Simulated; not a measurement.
The system is MgSe.

```
Se Mg
1.0
     0.00000    2.72550    2.72550
     2.72550    0.00000    2.72550
     2.72550    2.72550    0.00000
Se Mg
1 1
Direct
  0.50000 0.50000 0.50000
  0.00000 0.00000 0.00000
```

Below is the output of the program for this cell. Logs are shortened: lines on timing, memory, paths and dates and some standing lists are left out, and cuts for length are marked.

```text
Warning: RAYON_NUM_THREADS=1 ignored (pool sized by the plan → 1); use --threads N
Se: projections on atomic orbitals take those of the free atom 1s2 2s2 2p6 3s2 3p6 3d10 4s2 4p4, of charge +0.00 (hamiltonian.pseudopotentials.projection_atoms)
Mg: projections on atomic orbitals take those of the free atom 1s2 2s2 2p6 3s2, of charge +0.00 (hamiltonian.pseudopotentials.projection_atoms)
LAPW: plane waves up to 7.095 Å⁻¹, error target 1.0e-3 eV per atom; small_component_spin mean_spin; Mg in spheres of 1.297 Å, 10 of its electrons in bands, Dirac shells []; Se in spheres of 1.429 Å, 24 of its electrons in bands, Dirac shells [] (how accurate: hamiltonian.pseudopotentials.lapw.basis_error, Limitations)
Engine: dft, x86_64-unknown-linux-gnu
Pseudopotentials: kind: all_electron
Pseudopotential: Se, LAPW, valence charge 24, lapw/all_electron/scalar/gaussian/Se, Koelling and Harmon's equation, gaussian nucleus
Pseudopotential: Mg, LAPW, valence charge 10, lapw/all_electron/scalar/gaussian/Mg, Koelling and Harmon's equation, gaussian nucleus
Functional definition: PBEsol
  exchange = pbesol_x
  correlation = pbesol_c
Crystal: 2 atoms, lattice volume = 40.492 Å³
Basis set: ecut = 191.77257601055803 eV, 259 PW (Γ), exchange–correlation at level 2
Bands: 21, of which v1, the nominal top of the filled ones, is band 17 counted from 1 (16 counted from 0)
Symmetry: 48 space group operations
Space group: Fm-3m (ITA 225), of the structure as read, at distance tolerance 3.4e-5 Å
k-points: 29 of 512
Non-local potential: Se, projectors of the file, none
Non-local potential: Mg, projectors of the file, none
Initial density: superposition of atomic densities (chi_scale 0.1, normalization cell, long waves kept (reshape's long-wave potential 0.00 eV rms))
Initial wavefunctions: plane waves of lowest kinetic energy (no species holds an atomic orbital)
Functional: x = pbesol(κ = 0.804, μ = 0.12345679012345678), c = pbesol(β = 0.046)
iter 1 solved again at ethr=1.94e-3 eV; its pass at ethr=1.00e-1 eV (dr2=6.58e-1 eV) is discarded
SCF iter   1: F=—  HF=-71523.253962 eV  |F-HF|=—  |Δ(HF+E_count)|=         —  Δρ=2.95e-2  dr2=6.59e-1  ethr=1.94e-3  ⟨swp⟩=2.0  Hψ=3992  notcnv=0
preconditioner: auto → none  [insulator: Δε(μ)=2.534 eV  Ē_g=11.626 eV  σ=0.050 eV  W_gap=1.00  n_scr=14 (ndim 8)  ℏωp=16.5 eV  f_vac=0.000  D(μ)=0.00/eV (n_scr^D=0)  ε∞_Penn≈3.0]
iter 2 solved again at ethr=8.13e-5 eV; its pass at ethr=1.94e-3 eV (dr2=2.76e-2 eV) is discarded
SCF iter   2: F=—  HF=-71522.989293 eV  |F-HF|=—  |Δ(HF+E_count)|=   2.65e-1  Δρ=6.89e-3  dr2=2.76e-2  ethr=8.13e-5  ⟨swp⟩=2.0  Hψ=3116  notcnv=0
SCF iter   3: F=—  HF=-71522.981831 eV  |F-HF|=—  |Δ(HF+E_count)|=         —  Δρ=3.01e-3  dr2=5.46e-3  ethr=8.11e-5  ⟨swp⟩=2.0  Hψ=1741  notcnv=0
the basis was enlarged: its passes take 127.6 KiB over the memory plan, 1 of 1 planned eigensolver slots
SCF iter   4: F=—  HF=-71522.981356 eV  |F-HF|=—  |Δ(HF+E_count)|=   4.75e-4  Δρ=5.96e-4  dr2=1.20e-4  ethr=1.61e-5  ⟨swp⟩=2.0  Hψ=1748  notcnv=0
SCF iter   5: F=—  HF=-71522.981371 eV  |F-HF|=—  |Δ(HF+E_count)|=   1.48e-5  Δρ=1.09e-4  dr2=4.11e-6  ethr=3.54e-7  ⟨swp⟩=2.2  Hψ=1750  notcnv=0
SCF iter   6: F=—  HF=-71522.981373 eV  |F-HF|=—  |Δ(HF+E_count)|=   2.65e-6  Δρ=1.04e-5  dr2=3.63e-8  ethr=1.21e-8  ⟨swp⟩=2.0  Hψ=1740  notcnv=0
SCF iter   7: F=-71522.981373 eV  HF=-71522.981373 eV  |F-HF|=4.22e-10  |Δ(HF+E_count)|=   6.79e-8  Δρ=1.01e-6  dr2=3.56e-10  ethr=1.07e-10  ⟨swp⟩=3.0  Hψ=1792  notcnv=0
SCF 1 converged in 7 iterations: F = -71522.981373 eV  dr2 = 3.56e-10
SCF converged after 7 iterations
Free energy (F): -71522.981373 eV
Harris-Foulkes:  -71522.981373 eV  (|F-HF|=4.22e-10)
Internal energy: -71522.981373 eV  (E = F + TS)
E sigma→0 (E₀):  -71522.981373 eV
Fermi energy:    8.796924 eV
--- Per-component energies (eV) ---
  E_band       = -1920.304525
  E_kinetic    = 73088.088929
  E_xc         = -2787.389061
  E_electrostatic = -141823.681241  (all electrons and nuclei)
  E_smearing   = -0.000000  (= −TS)
  E_closure    = 0.000000  (closes the sum)
  E_atoms      = -71514.898091  (free atoms, spherical and without spin; not in F)
  Σ components = -71522.981373   (vs F -71522.981373, Δ=0.00e0)
  Basis errors (estimates in eV, not in F): energy 3.7e-4 per atom: plane waves 3.3e-4 (1.8e-4 summed), levels above the bands 1.0e-62, relativity 7.8e-9, radial functions 4.0e-5, core shells 1.3e-14; eigenvalues (radial functions only) 4.0e-6; not estimated: angular momenta, meshes, grids; target (lapw.basis_error) 1.0e-3; muffin-tin radii Mg 1.297 Å, Se 1.429 Å
--- Forces (eV/Å), atoms counted from 1 ---
  atom   1  Se     0.00000000     0.00000000     0.00000000
  atom   2  Mg    -0.00000000     0.00000000    -0.00000000
  max |Σ_I F_I| component: 5.62e-30 eV/Å
--- Stress (GPa, compression-positive) ---
       -0.054101      -0.000000       0.000000
       -0.000000      -0.054101      -0.000000
        0.000000      -0.000000      -0.054101
  P = ⅓ Tr σ = -0.0541 GPa (-0.541 kbar)
--- Band table (eV; the first three rows and the last of 29) ---
  k-point 0: bands = ["-198.2566", "-137.9217", "-137.9217", "-137.9217", "-67.0755", "-38.3677", "-38.3677", "-38.3613", "-38.3613", "-38.3613", "-34.0209", "-34.0209", "-34.0209", "-5.0858", "7.8874", "7.8874", "7.8874", "10.3872", "15.2373", "15.2373", "15.2373"]
  k-point 1: bands = ["-198.2566", "-137.9217", "-137.9217", "-137.9217", "-67.0755", "-38.3677", "-38.3677", "-38.3612", "-38.3612", "-38.3612", "-34.0214", "-34.0209", "-34.0209", "-4.9519", "6.6488", "7.7851", "7.7851", "11.3652", "14.9079", "15.4666", "15.4666"]
  k-point 2: bands = ["-198.2566", "-137.9217", "-137.9217", "-137.9217", "-67.0755", "-38.3678", "-38.3678", "-38.3612", "-38.3611", "-38.3611", "-34.0227", "-34.0209", "-34.0209", "-4.5932", "4.8432", "7.5641", "7.5641", "11.9112", "14.9163", "14.9163", "15.5933"]
  k-point 28: bands = ["-198.2566", "-137.9217", "-137.9217", "-137.9217", "-67.0753", "-38.3677", "-38.3677", "-38.3610", "-38.3610", "-38.3606", "-34.0232", "-34.0232", "-34.0221", "-3.6010", "4.5361", "4.5361", "5.3161", "12.4202", "14.8123", "15.3706", "15.3706"]
--- Löwdin populations: 2 sites ---
  site symbol       q [e]
     0     Se     35.2538
     1     Mg     10.5827
  spilling = 0.003555 (of n_electrons = 46.000000)
```

Question: What input gives this log?

Answer: Single point with PBEsol, no spin polarisation. The files as run (others can give the same):

input.yaml
```yaml
crystal:
  lattice:
    - [0.0, 2.7255, 2.7255]
    - [2.7255, 0.0, 2.7255]
    - [2.7255, 2.7255, 0.0]
  atoms:
    - { symbol: Se, position: [0.5, 0.5, 0.5] }
    - { symbol: Mg, position: [0.0, 0.0, 0.0] }
kpoints:
  mp_grid: { grid: [8, 8, 8] }
scf:
  occupations: { method: fermi_dirac, width: 0.05 }
hamiltonian:
  xc: pbesol
  pseudopotentials: { kind: all_electron, lapw: { basis_error: 0.001 } }
output:
  forces: true
  stress: true
  eigenvalues: true
  populations: true
```

Potentials or basis: all-electron LAPW, scalar-relativistic.
Run with:
```console
$ dft run input.yaml --threads 1 --pin off --max-ram 3072MiB --backend cpu --events-out ev --progress --plain --runs-dir out
```

Cost: the PBEsol single point behind this (2 atoms in its input) needed 2.4 s of wall time on one thread of Intel Xeon 6975P-C (Granite Rapids), with a peak memory of 0.29 GiB. The host was shared, so the time is rough. The program was a development build.
